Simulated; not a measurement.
Energy against total moment in YNi₂

System: YNi₂, an experimental structure (space group Fd-3m); the cell holds 6 atoms. Source: COD entry 1538714; it may be a high-temperature, high-pressure or metastable form.

```yaml
crystal:
  lattice:
    - [0.00000, 3.56000, 3.56000]
    - [3.56000, 0.00000, 3.56000]
    - [3.56000, 3.56000, 0.00000]
  atoms:
    - { symbol: Y, position: [0.50000, 0.50000, 0.50000] }
    - { symbol: Y, position: [0.75000, 0.75000, 0.75000] }
    - { symbol: Ni, position: [0.12500, 0.12500, 0.12500] }
    - { symbol: Ni, position: [0.62500, 0.12500, 0.12500] }
    - { symbol: Ni, position: [0.12500, 0.12500, 0.62500] }
    - { symbol: Ni, position: [0.12500, 0.62500, 0.12500] }
```

Atoms are numbered from 1 in the order listed.

Level of theory: DFT, PBE, PAW, plane waves, scalar-relativistic.

```
Plane-wave cutoff : 420 eV
k-point mesh      : 6×6×6 (Γ-centred)
Occupations       : Fermi–Dirac smearing, 0.05 eV
```

The total moment includes the space between the atomic spheres.

For a metal this mesh leaves errors of several meV/atom.

Each run fixes N↑ − N↓ and starts with that moment spread in parallel over the Ni atoms; no search for lower states follows. F is the free energy per cell, and F(lowest) that of the lowest run, the runs with a free moment included. A row is the solution that its start led to, not a proven minimum at that M. The run at M = 0 starts without moments and gives the spin-unpolarised solution; a state with cancelling moments wasn't tried, and may lie lower. The program warns that the SCF threshold is loose for stress, so pressures can be off by 0.1 GPa or more.

The run at M = 2.40 μB took 7.2 s on 2 threads of Arm Neoverse V1, on a shared host, peak memory 0.45 GiB.

| fixed M (μB/cell) | F − F(lowest) (meV/cell) | moments of Y1 Y2 Ni3 Ni4 Ni5 Ni6 (μB) | pressure (GPa) |
| --- | --- | --- | --- |
| 0.00 | 0 | 0.00 0.00 0.00 0.00 0.00 0.00 | 3.6 |
| 0.60 | 53 | 0.03 0.03 0.11 0.11 0.11 0.11 | 3.7 |
| 1.20 | 180 | 0.07 0.07 0.21 0.21 0.21 0.21 | 4.2 |
| 1.80 | 350 | 0.10 0.10 0.31 0.31 0.31 0.31 | 4.7 |
| 2.40 | 576 | 0.14 0.14 0.42 0.42 0.42 0.42 | 5.2 |
| 3.00 | 842 | 0.17 0.17 0.52 0.52 0.52 0.52 | 5.7 |
| 3.60 | 1149 | 0.21 0.21 0.63 0.63 0.63 0.63 | 6.4 |
| 4.20 | 1504 | 0.25 0.25 0.72 0.72 0.72 0.72 | 7.3 |
| 4.80 | 1907 | 0.30 0.30 0.82 0.82 0.82 0.82 | 8.3 |

The lowest fixed-moment run is the one at M = 0.00 μB (0 meV). With the constraint released: “parallel moments scaled by 0.1, free total moment [Ni3 0.20, Ni4 0.20, Ni5 0.20, Ni6 0.20 μB]” ends at 0.00 μB, 0 meV; “parallel moments, free total moment [Ni3 2.00, Ni4 2.00, Ni5 2.00, Ni6 2.00 μB]” ends at 0.00 μB, 0 meV.
